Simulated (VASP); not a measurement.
# CaP2Pd2 (I4/mmm) in VASP: notebook

Runs on CaP2Pd2. Level: PBE. Tasks: single point.

Everything below comes from runs of VASP 6.6.1. Logs are shortened: lines on timing, memory, paths and dates and some standing lists are left out, and cuts for length are marked.

### 1 Starting point

The structure is tetragonal, space group I4/mmm (No. 139). Conventional cell: a = 4.155 Å, b = 4.155 Å, c = 9.671 Å, α = 90.00°, β = 90.00°, γ = 90.00°. Pd (site symmetry -4m2) has 4 P at 2.47 Å as nearest neighbours. Ca (site symmetry 4/mmm) is surrounded by 8 P at 3.13 Å and 8 Pd at 3.19 Å. Around P (site symmetry 4mm) lie 1 P at 2.16 Å and 4 Pd at 2.47 Å.

The cell comes from a database or a generator and needn't be the stable form of this composition.

### 2 Single point, PBE

Input file INCAR:

```
SYSTEM = CaP2Pd2
PREC     = Accurate       ! precision mode
ENCUT    = 520            ! plane-wave cutoff, eV
EDIFF    = 1E-6           ! SCF threshold, eV
ISMEAR   = 0              ! smearing method
SIGMA    = 0.02           ! smearing width, eV
LREAL    = .FALSE.        ! projectors in reciprocal space
LASPH    = .TRUE.         ! aspherical terms in the spheres
NELM     = 60             ! most SCF steps
ALGO     = Normal         ! electronic algorithm
ISIF     = 2              ! what is computed and relaxed
LWAVE    = .FALSE.        ! write WAVECAR
LCHARG   = .FALSE.        ! write CHGCAR
GGA      = PE             ! functional
```

Input file KPOINTS:

```
Automatic mesh
0
G
  9 9 9
  0 0 0
```

Input file POSCAR:

```
CaP2Pd2
5.6581
   -0.367212610187      0.367212610187      0.854587491137
    0.367212610187     -0.367212610187      0.854587491137
    0.367212610187      0.367212610187     -0.854587491137
Pd Ca P
2 1 2
Direct
    0.2500000000      0.7500000000      0.5000000000
    0.7500000000      0.2500000000      0.5000000000
    0.0000000000      0.0000000000      0.0000000000
    0.3881013200      0.3881013200      0.0000000000
    0.6118986800      0.6118986800      0.0000000000
```

Potentials or basis: VASP PAW PBE potentials, release 64 (Pd, Ca_sv, P).

Run with:

```console
> cat potpaw_PBE.64/Pd/POTCAR potpaw_PBE.64/Ca_sv/POTCAR potpaw_PBE.64/P/POTCAR > POTCAR
> mpirun -np 1 vasp_std > vasp.out
```

OUTCAR:

```text
SYSTEM = CaP2Pd2
   PREC = Accurate
   ENCUT = 520
   EDIFF = 1E-6
   ISMEAR = 0
   LREAL = .FALSE.
   LASPH = .TRUE.
   NELM = 60
   ISIF = 2
   GGA = PE

 ion  position               nearest neighbor table
   1  0.250  0.750  0.500-   4 2.47   5 2.47   4 2.47   5 2.47   2 2.94   2 2.94   2 2.94   2 2.94
                             3 3.19   3 3.19   3 3.19   3 3.19
   2  0.750  0.250  0.500-   4 2.47   5 2.47   4 2.47   5 2.47   1 2.94   1 2.94   1 2.94   1 2.94
                             3 3.19   3 3.19   3 3.19   3 3.19
   3  0.000  0.000  0.000-   2 3.19   1 3.19   2 3.19   1 3.19   1 3.19   2 3.19   1 3.19   2 3.19

   4  0.388  0.388  0.000-   5 2.16   2 2.47   1 2.47   1 2.47   2 2.47
   5  0.612  0.612  0.000-   4 2.16   2 2.47   1 2.47   1 2.47   2 2.47

  LATTYP: Found a body centered tetragonal cell.
 ALAT       =     4.1554513394
 C/A-ratio  =     2.3272280620

  Lattice vectors:

 A1 = (  -2.0777256697,   2.0777256697,   4.8353414836)
 A2 = (   2.0777256697,  -2.0777256697,   4.8353414836)
 A3 = (   2.0777256697,   2.0777256697,  -4.8353414836)

Analysis of symmetry for initial positions (statically):
=====================================================================
 Subroutine PRICEL returns:
 Original cell was already a primitive cell.

 Routine SETGRP: Setting up the symmetry group for a
 body centered tetragonal supercell.

 Subroutine GETGRP returns: Found 16 space group operations
 (whereof 16 operations were pure point group operations)
 out of a pool of 16 trial point group operations.

The static configuration has the point symmetry D_4h.

Analysis of symmetry for dynamics (positions and initial velocities):
=====================================================================
 Subroutine PRICEL returns:
 Original cell was already a primitive cell.

 Routine SETGRP: Setting up the symmetry group for a
 body centered tetragonal supercell.

 Subroutine GETGRP returns: Found 16 space group operations
 (whereof 16 operations were pure point group operations)
 out of a pool of 16 trial point group operations.

The dynamic configuration has the point symmetry D_4h.

 Subroutine INISYM returns: Found 16 space group operations
 (whereof 16 operations are pure point group operations),
 and found     1 'primitive' translations

----------------------------------------------------------------------------------------

                                     Primitive cell

  volume of cell :      83.4956

  direct lattice vectors                    reciprocal lattice vectors
    -2.077725670  2.077725670  4.835341484     0.000000000  0.240647746  0.103405313
     2.077725670 -2.077725670  4.835341484     0.240647746  0.000000000  0.103405313
     2.077725670  2.077725670 -4.835341484     0.240647746  0.240647746  0.000000000

  length of vectors
     5.658128240  5.658128240  5.658128240     0.261923647  0.261923647  0.340327307

  position of ions in fractional coordinates (direct lattice)
     0.250000000  0.750000000  0.500000000
     0.750000000  0.250000000  0.500000000
     0.000000000  0.000000000  0.000000000
     0.388101320  0.388101320  0.000000000
     0.611898680  0.611898680  0.000000000

  ion indices of the primitive-cell ions
   primitive index   ion index
                 1           1
                 2           2
                 3           3
                 4           4
                 5           5

----------------------------------------------------------------------------------------

 KPOINTS: Automatic mesh

Automatic generation of k-mesh.
 Grid dimensions read from file:
 generate k-points for:    9    9    9

 Generating k-lattice:

  Cartesian coordinates                     Fractional coordinates (reciprocal lattice)
     0.000000000  0.026738638  0.011489479     0.111111111  0.000000000 -0.000000000
     0.026738638  0.000000000  0.011489479     0.000000000  0.111111111 -0.000000000
     0.026738638  0.026738638  0.000000000     0.000000000  0.000000000  0.111111111

  Length of vectors
     0.029102627  0.029102627  0.037814145

  Shift w.r.t. Gamma in fractional coordinates (k-lattice)
     0.000000000  0.000000000  0.000000000

 Subroutine IBZKPT returns following result:
 ===========================================

 Found     75 irreducible k-points:

 Following reciprocal coordinates:
            Coordinates               Weight
  0.000000  0.000000  0.000000      1.000000
  0.111111  0.000000 -0.000000      8.000000
  0.222222  0.000000 -0.000000      8.000000
  0.333333  0.000000 -0.000000      8.000000
  0.444444  0.000000 -0.000000      8.000000
  0.111111  0.111111 -0.000000      8.000000
[... 16 lines left out ...]
 -0.333333  0.333333  0.000000      4.000000
  0.444444  0.444444 -0.000000      8.000000
 [... further k-points ...]
   k-points           NKPTS =     75   k-points in BZ     NKDIM =     75   number of bands    NBANDS=     24
   number of dos      NEDOS =    301   number of ions     NIONS =      5
   total plane-waves  NPLWV =  74088
   dimension x,y,z NGX =    42 NGY =   42 NGZ =   42
   dimension x,y,z NGXF=    84 NGYF=   84 NGZF=   84
   ions per type =               2   1   2
   NGX,Y,Z   is equivalent  to a cutoff of  12.34, 12.34, 12.34 a.u.
   NGXF,Y,Z  is equivalent  to a cutoff of  24.68, 24.68, 24.68 a.u.
 SYSTEM =  CaP2Pd2
   PREC   = accura    normal or accurate (medium, high low for compatibility)
   ISTART =      0    job   : 0-new  1-cont  2-samecut
   ICHARG =      2    charge: 1-file 2-atom 10-const
   ISPIN  =      1    spin polarized calculation?
   LNONCOLLINEAR =      F non collinear calculations
   LSORBIT =      F    spin-orbit coupling
   LASPH  =      T    aspherical Exc in radial PAW
   ENCUT  =  520.0 eV  38.22 Ry    6.18 a.u.  10.52 10.52 10.52*2*pi/ulx,y,z
   NELM   =     60;   NELMIN=  2; NELMDL= -5     # of ELM steps
   EDIFF  = 0.1E-05   stopping-criterion for ELM
   LREAL  =      F    real-space projection
[... 7 lines left out ...]
   TEBEG  =    0.0;   TEEND  =   0.0 temperature during run
   PSTRESS=    0.0 pullay stress
   NELECT =      40.0000    total number of electrons
   NUPDOWN=      -1.0000    fix difference up-down
   EMIN   =  10.00;   EMAX   =-10.00  energy-range for DOS
   EFERMI =   0.00;   METHOD = LEGACY
   ISMEAR =     0;   SIGMA  =   0.02  broadening in eV -4-tet -1-fermi 0-gaus
   EFERMI_NEDOS =   21; number of points for ismear=-14 and -15
   IALGO  =     38    algorithm
   IMIX   =      4    mixing-type and parameters
     AMIX     =   0.40;   BMIX     =  1.00
     AMIX_MAG =   1.60;   BMIX_MAG =  1.00
  volume/ion in A,a.u.               =      16.70       112.69
  Fermi-wavevector in a.u.,A,eV,Ry     =   1.280974  2.420690 22.325723  1.640894
  Thomas-Fermi vector in A             =   2.413371
   LORBIT       =      0    0 simple, 1 ext, 2 COOP (PROOUT), +10 PAW based schemes
   GGA     = PE    functional components
   LHFCALC =     F    Hartree Fock is set to
   AEXX    =    0.0000 exact exchange contribution
   IVDW    =     0    specifies the selected vdW correction
   LEPSILON=     F    determine dielectric tensor
   LRPA    =     F    only Hartree local field effects (RPA)
 non-spin polarized calculation
 Gauss-broadening in eV      SIGMA  =   0.02
  energy-cutoff  :      520.00
  volume of cell :       83.50
 maximum number of plane-waves:      2267
 NGX is ok and might be reduce to    42
   NGX = 21   NGY = 21   NGZ = 21

 number of electron      40.0000000 magnetization

 Free energy of the ion-electron system (eV)
  ---------------------------------------------------
  ext. energy  EPLUGINS =         0.00000000
  ---------------------------------------------------
  free energy    TOTEN  =       -27.39967190 eV

  energy without entropy =      -27.39935996  energy(sigma->0) =      -27.39951593

 E-fermi :   8.3607     XC(G=0): -11.3851

 val. band max:        8.3501308444   @ k =  -0.3333   0.3333   0.1111
 cond. band min:       8.3627170102   @ k =  -0.1111  -0.3333   0.1111
 fundamental gap:      0.0125861658
 Fermi energy:         8.3606980789

 k-point     1 :       0.0000    0.0000    0.0000
  band No.  band energies     occupation
      1     -32.3980      2.00000
      2     -13.4508      2.00000
      3     -13.4464      2.00000
      4     -13.4464      2.00000
      5      -5.0694      2.00000
      6      -1.5714      2.00000
[... 16 lines left out ...]
     23      10.5446      0.00000
     24      11.8419      0.00000

 k-point     2 :       0.1111    0.0000   -0.0000
  band No.  band energies     occupation
      1     -32.3977      2.00000
      2     -13.4546      2.00000
      3     -13.4505      2.00000
      4     -13.4454      2.00000
      5      -5.0019      2.00000
      6      -1.5989      2.00000
[... 16 lines left out ...]
     23      10.7915      0.00000
     24      12.0493      0.00000

 k-point     3 :       0.2222    0.0000   -0.0000
  band No.  band energies     occupation
      1     -32.3969      2.00000
      2     -13.4751      2.00000
      3     -13.4498      2.00000
      4     -13.4430      2.00000
      5      -4.8239      2.00000
      6      -1.6686      2.00000
[... 16 lines left out ...]
     23      11.2809      0.00000
     24      12.0738      0.00000
[... 514 lines left out ...]
 k-point    23 :      -0.3333    0.3333    0.0000
  band No.  band energies     occupation
      1     -32.3941      2.00000
      2     -13.4892      2.00000
      3     -13.4805      2.00000
      4     -13.4439      2.00000
      5      -4.4782      2.00000
      6      -1.4523      2.00000
[... 16 lines left out ...]
     23      11.6226      0.00000
     24      12.1894      0.00000

 k-point    24 :       0.4444    0.4444   -0.0000
  band No.  band energies     occupation
      1     -32.3930      2.00000
      2     -13.4946      2.00000
      3     -13.4914      2.00000
      4     -13.4424      2.00000
      5      -4.3597      2.00000
      6      -1.4578      2.00000
[... 16 lines left out ...]
     23      12.2605      0.00000
     24      12.5930      0.00000

 [... further k-points ...]

------------------------ aborting loop because EDIFF is reached ----------------------------------------

  FORCE on cell =-STRESS in cart. coord.  units (eV):
  Direction    XX          YY          ZZ          XY          YZ          ZX
  --------------------------------------------------------------------------------------
  -------------------------------------------------------------------------------------
  Total        0.8995036      0.8995036      1.1397881      0.0000000      0.0000000      0.0000000
  in kB       17.2603636     17.2603636     21.8711257      0.0000000      0.0000000      0.0000000
  external PRESSURE =      18.7972843 kB  Pullay stress =       0.0000000 kB

 VOLUME and BASIS-vectors are now :
 -----------------------------------------------------------------------------
  energy-cutoff  :      520.00
  volume of cell :       83.50
      direct lattice vectors                 reciprocal lattice vectors
    -2.077725670  2.077725670  4.835341484     0.000000000  0.240647746  0.103405313
     2.077725670 -2.077725670  4.835341484     0.240647746  0.000000000  0.103405313
     2.077725670  2.077725670 -4.835341484     0.240647746  0.240647746  0.000000000

 POSITION                                       TOTAL-FORCE (eV/Angst)
 -----------------------------------------------------------------------------------
      2.07773      0.00000      2.41767        -0.000000     -0.000000     -0.000000
      0.00000      2.07773      2.41767        -0.000000     -0.000000     -0.000000
      0.00000      0.00000      0.00000        -0.000000     -0.000000      0.000000
      0.00000      0.00000      3.75320         0.000000      0.000000     -0.066759
      0.00000      0.00000      5.91748         0.000000      0.000000      0.066759
 -----------------------------------------------------------------------------------
    total drift:                               -0.000000     -0.000000      0.000000

  FREE ENERGIE OF THE ION-ELECTRON SYSTEM (eV)
  ---------------------------------------------------
  free  energy   TOTEN  =       -27.3996719046 eV

  energy  without entropy=      -27.3993599601  energy(sigma->0) =      -27.39951593
```

It took 3.4 min on 1 thread of Intel Xeon Platinum 8488C (Sapphire Rapids), shared host; peak memory 0.35 GiB.

Results:

```yaml
Free_energy: -27.3997 eV
Pressure: 1.9 GPa
Largest_force: 0.067 eV/Å
Band_gap_on_the_k_mesh: none (metal or under the smearing width)
```

Forces in eV/Å, atoms in the order of the input:
```
Pd   0.000  0.000  0.000
Pd   0.000  0.000  0.000
Ca   0.000  0.000  0.000
P    0.000  0.000 -0.067
P    0.000  0.000  0.067
```

Stress tensor (GPa, compression positive):
```
1.73 0.00 0.00
0.00 1.73 0.00
0.00 0.00 2.19
```

(Part 1 of 2 ends here.)
